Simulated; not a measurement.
# BaC2 under changes of volume

One of the cells (23.530 Å³/atom); the others are scaled copies at fixed shape and fractional positions:

```
CELL_PARAMETERS angstrom
-2.20352 2.20352 3.63449
2.20352 -2.20352 3.63449
2.20352 2.20352 -3.63449
ATOMIC_POSITIONS crystal
Ba 0.00000 0.00000 0.00000
C 0.41299 0.41299 0.00000
C 0.58701 0.58701 0.00000
```

The cell comes from a database or a generator and needn't be the stable form of this composition.

* Program: an electronic-structure code
* Functional: LDA
* Potentials or basis: built-in PAW
* Cutoff: 420 eV (not typed: the program's choice for these potentials)
* k mesh: 9 × 9 × 9
* Occupations: fermi-dirac, width 0.05 eV
* Spin: no spin polarisation

```tsv
volume (Å³/atom)	energy over the lowest point (meV/atom)	pressure (GPa)	gap on the mesh (eV)	largest force (eV/Å)
22.118	0.00	-0.1	1.38	1.218
22.589	2.65	-1.6	1.43	0.575
23.059	9.48	-3.0	1.48	0.028
23.530	?	?	?	?
24.000	34.01	-5.3	1.57	1.127
24.471	51.00	-6.3	1.61	1.627
24.942	70.70	-7.1	1.65	2.098
```

**Question.** What does the run at 23.530 Å³/atom give?

**Answer.** Energy over the lowest point 20.07 meV/atom; pressure -4.2 GPa; gap on the mesh 1.53 eV; largest force 0.595 eV/Å.

Worked out: A Birch-Murnaghan fit of order 3 (a polynomial in V^(-2/3)) to the other rows has its minimum at 22.08 Å³/atom, just outside them, with B0 = V·E''(V) = 75 GPa and B' = 4.1 at fixed shape and positions, which overstates the stiffness. It gives 20.07 meV/atom at 23.530 Å³/atom, against the run's 20.07, and -dE/dV = -4.2 GPa, against -4.2. A straight line through the other rows of the gap, of slope 2.25 eV per unit of ln V, gives 1.52 eV, against the run's 1.53.

Energies are extrapolated to zero smearing.

Caveats: odd divisions of the mesh miss points on the zone boundary, where band edges often lie, so the gap on the mesh can be too wide; spin-orbit coupling is left out, which moves the levels of the heavy elements; the PAW data sets come from PBE, with cores solved anew for the run's functional, which leaves a small shift of forces and pressure; forces of over 1 eV/Å show positions far from the minimum, so gaps and moduli don't describe the material at rest (some runs).

A mesh can miss the band edges.

Time and hardware: 7 timed runs behind this (LDA single point; inputs of 3 atoms) took 2.8 to 4.3 s of wall time each (median 3 s), on 2 threads of Intel Xeon at 2.7 GHz. Launch command: `dft run input.yaml --threads 2 --pin off --max-ram 5632MiB --backend cpu --events-out ev --progress --plain --runs-dir out`. The hosts were shared, so the times are rough. The program was a development build.
